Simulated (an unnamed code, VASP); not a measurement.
## C3N4 in VASP and in the unnamed code

The input INCAR:

```
SYSTEM = C3N4
PREC = Accurate ; ENCUT = 520
EDIFF = 1E-7 ; ISMEAR = -1
SIGMA = 0.05 ; LREAL = .FALSE.
LASPH = .TRUE. ; NELM = 60
ALGO = Normal ; ISIF = 2
LWAVE = .FALSE. ; LCHARG = .FALSE.
GGA = PE ; NBANDS = 25
```

The input KPOINTS:

```
regular mesh
0
G
  8 8 8
  0 0 0
```

POSCAR

```
C3N4
1.0
    3.5022539665      0.0000000000      0.0000000000
    0.0000000000      3.5022539665      0.0000000000
    0.0000000000      0.0000000000      3.5022539665
N C
4 3
Direct
    0.7543130000      0.2456870000      0.2456870000
    0.2456870000      0.7543130000      0.2456870000
    0.7543130000      0.7543130000      0.7543130000
    0.2456870000      0.2456870000      0.7543130000
    0.0000000000      0.5000000000      0.0000000000
    0.5000000000      0.0000000000      0.0000000000
    0.0000000000      0.0000000000      0.5000000000
```

input.yaml

```yaml
crystal:
  lattice:
    - [3.5022539665, 0.0, 0.0]
    - [0.0, 3.5022539665, 0.0]
    - [0.0, 0.0, 3.5022539665]
  atoms:
    - { symbol: "N", position: [0.754313, 0.245687, 0.245687] }
    - { symbol: "N", position: [0.245687, 0.754313, 0.245687] }
    - { symbol: "N", position: [0.754313, 0.754313, 0.754313] }
    - { symbol: "N", position: [0.245687, 0.245687, 0.754313] }
    - { symbol: C, position: [0.0, 0.5, 0.0] }
    - { symbol: C, position: [0.5, 0.0, 0.0] }
    - { symbol: C, position: [0.0, 0.0, 0.5] }
hamiltonian:
  xc: pbe
  pseudopotentials: { kind: paw }
kpoints:
  mp_grid: { grid: [8, 8, 8] }
scf:
  occupations: { method: fermi_dirac, width: 0.05 }
output:
  forces: true
  stress: true
  eigenvalues: true
```

Change from the starting cell: volume scaled by 1.04.

Alike in both runs: task single point; functional PBE; k mesh 8 × 8 × 8; occupations fermi-dirac, width 0.05 eV; no spin polarisation.

```csv
,VASP,unnamed code
version,VASP 6.6.1,unnamed code
potentials or method,"VASP PAW PBE potentials, release 64 (N, C)",unnamed-code PAW
plane-wave cutoff (eV),520,420
valence electrons in the cell,32,32
```

VASP gave:

```
gap on the k mesh at the Fermi level (eV) : 2.42
least direct gap on the mesh (eV)         : 2.42
pressure (GPa)                            : -14.7
rms of the force components (eV/Å)        : 0.102
```

Q: Estimate the unnamed code's values.

A: gap on the k mesh at the Fermi level (eV): 2.44; least direct gap on the mesh (eV): 2.44; pressure (GPa): -15.2; rms of the force components (eV/Å): 0.103.

Atom by atom the forces differ by 0.001 eV/Å (rms over components).

Caveats: the pressure holds a Pulay correction of +1.3 GPa for the finite cutoff (unnamed code). A k mesh can miss the band edges.

Time and hardware:

|  | VASP | unnamed code |
| --- | --- | --- |
| wall time | not given | 0.94 s |
| run on | 1 core | 4 threads |
| processor | AMD EPYC 9R45 (Zen 5) | Arm Neoverse V1 |
| launch command | `mpirun -np 1 vasp_std > vasp.out` | `dft run input.yaml --threads 4 --pin off --max-ram 10240MiB --backend cpu --events-out ev --progress --plain --runs-dir out` |

Each time is that of a single run on a host shared with other jobs, which can slow it. A run may also have computed things that aren't shown. The unnamed code was a development build.
